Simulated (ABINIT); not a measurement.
## WO3: band structure with LDA

WO3:

```
CELL_PARAMETERS angstrom
3.80620 0.00000 0.00000
0.00000 3.80620 0.00000
0.00000 0.00000 3.80620
ATOMIC_POSITIONS crystal
W 0.00000 0.00000 0.00000
O 0.50000 0.00000 0.00000
O 0.00000 0.50000 0.00000
O 0.00000 0.00000 0.50000
```

The cell comes from a database or a generator and needn't be the stable form of this composition.

- Program: ABINIT 10.8.3 (patched build)
- Task: band structure
- Functional: LDA
- Potentials or basis: JTH PAW LDA v2.0
- Cutoff: 626 eV
- k mesh: 7 × 7 × 7
- Occupations: fermi-dirac, width 0.05 eV
- Spin: no spin polarisation
- Fine-grid cutoff: 1224.51 eV

| Quantity | Value |
| --- | --- |
| Pressure | -6.2 GPa |
| Band gap on the k mesh | 0.56 eV, indirect (least direct gap 1.55 eV) |
| Band gap along the path | 0.49 eV, indirect (least direct gap 1.55 eV) |

Levels at the corners of the path, in eV from the valence-band top:
```tsv
point	band 12	band 13	band 14	band 15	band 16	band 17	band 18	band 19	band 20	band 21
Γ	-1.19	-1.19	-1.06	-1.06	-1.06	0.49	0.49	0.49	5.61	5.61
X	-2.71	-2.51	-1.50	-1.08	-1.08	0.55	4.04	4.04	5.62	8.49
M	-3.56	-2.25	-1.95	-1.95	-0.01	4.07	4.07	5.42	7.06	10.28
Γ	-1.19	-1.19	-1.06	-1.06	-1.06	0.49	0.49	0.49	5.61	5.61
R	-5.47	-5.47	0.00	0.00	0.00	5.44	5.44	5.44	8.69	12.53
X	-2.71	-2.51	-1.50	-1.08	-1.08	0.55	4.04	4.04	5.62	8.49
```

Run time: 55 s on 1 thread of Arm Neoverse V2 (shared host), peak memory 0.1 GiB.

Caveat: spin-orbit coupling is left out, which moves the levels of the heavy elements; the atomic spheres overlap. Expect the measured gap to be larger: semilocal functionals such as LDA lack the derivative discontinuity.
